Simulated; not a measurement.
# NbAgO$_{3}$: the gap against volume

NbAgO$_{3}$, Pm-3m, a = 3.961 Å. The structure is a Materials Project entry; whether it is the stable form wasn't checked. The program: r2SCAN, PAW, 500 eV, Γ-centred 8×8×8 mesh on 5 atoms, Gaussian smearing 0.02 eV; no spin polarisation. Symmetry fixes shape and atoms, so the cell is only scaled; x = ln(V/V0) with V0 = 12.429 Å³/atom. The gap is read at the mesh points alone.

```tsv
x	gap y (eV)
-0.0619	1.904
-0.0305	1.856
0.0000	1.807
0.0296	1.757
0.0583	?
```

Problem. Fit a straight line to the other rows, give the volume deformation potential of the gap and its pressure coefficient, and predict the missing gap. B0 = 212.4 GPa.

Solution. Means x = -0.01570, y = 1.8310; Σ(Δx)² = 0.004652, ΣΔxΔy = -0.007472; the slope is their ratio. y = 1.8058 − 1.6061 x. The slope is the deformation potential a = dE_g/d ln V = -1.61 eV, and dE_g/dP = −a/B0 = 7.56 meV/GPa. At x = 0.0583 the fit asked for gives 1.712 eV. The run gave 1.706 eV, so the fit is 0.006 eV too high, 3 % of the span of the series, against an rms of 0.001 eV on the fitted rows. The row lies outside the fitted range. With a term in x² added, a fit to the same known rows predicts 1.706 eV, so most of the miss is curvature that the known rows already hold.

Semilocal functionals give gaps under the measured ones; where shallow d states of Zn, Cd, Cu or Ag mix into an O valence top, changes of the gap are off too.

Symmetry holds off the tilts and polar distortions that many cubic perovskites undergo.

Cost: 5 runs of about 1.1 core-minutes in all, on AMD EPYC 7R43 (Zen 3) (shared hosts).